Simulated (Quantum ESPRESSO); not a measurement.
**CuNi under changes of volume**

One of the cells (10.826 Å³/atom); the others are scaled copies at fixed shape and fractional positions:

```xyz
2
Lattice="1.2390 0.7153 4.0715 -1.2390 0.7153 4.0715 0.0000 -1.4307 4.0715" Properties=species:S:1:pos:R:3 pbc="T T T"
Cu    0.0000    0.0000    0.0000
Ni    0.0000    0.0000    6.1073
```

The cell comes from a database or a generator and needn't be the stable form of this composition.

```yaml
Program: Quantum ESPRESSO 7.5
Functional: PBEsol
Potentials_or_basis: GBRV 1.5 PBEsol
Cutoff: 762 eV
Density_cutoff: 6095 eV
k_mesh: 10 × 10 × 10
Occupations: fermi-dirac, width 0.05 eV
Spin: collinear spin, ferromagnetic start
Starting_moments: "[0.6, 1.0] μB"
```

```csv
volume (Å³/atom),energy over the lowest point (meV/atom),pressure (GPa),moment (μB per cell)
10.176,24.96,13.2,0.30
10.393,?,?,?
10.609,2.05,3.3,0.33
10.826,0.00,-0.9,0.34
11.042,3.28,-4.6,0.35
11.259,11.30,-7.9,0.36
11.475,23.54,-10.8,0.36
```

**Question.** What does the run at 10.393 Å³/atom give?

**Answer.** Energy over the lowest point 10.13 meV/atom; pressure 7.9 GPa; moment 0.31 μB per cell.

Worked out: A Birch-Murnaghan fit of order 3 (a polynomial in V^(-2/3)) to the other rows has its minimum at 10.80 Å³/atom with B0 = V·E''(V) = 200 GPa and B' = 4.9 at fixed shape and positions, which overstates the stiffness. It gives 10.10 meV/atom at 10.393 Å³/atom, against the run's 10.13, and -dE/dV = 8.4 GPa, against 7.9. A straight line through the other rows of the moment, of slope 0.0475 μB per Å³/atom, gives 0.32 μB, against the run's 0.31.

Energies are extrapolated to zero smearing.

Timing: 7 timed runs behind this (PBEsol single point; inputs of 2 atoms) took 1.8 to 2.8 min of wall time each (median 2.4 min), on 2 MPI ranks of Intel Xeon 6975P-C (Granite Rapids). Launch command: `OMP_NUM_THREADS=1 mpirun -n 2 pw.x -nk 2 -in pw.in > pw.out`. The hosts were shared with other jobs, which can slow a run.
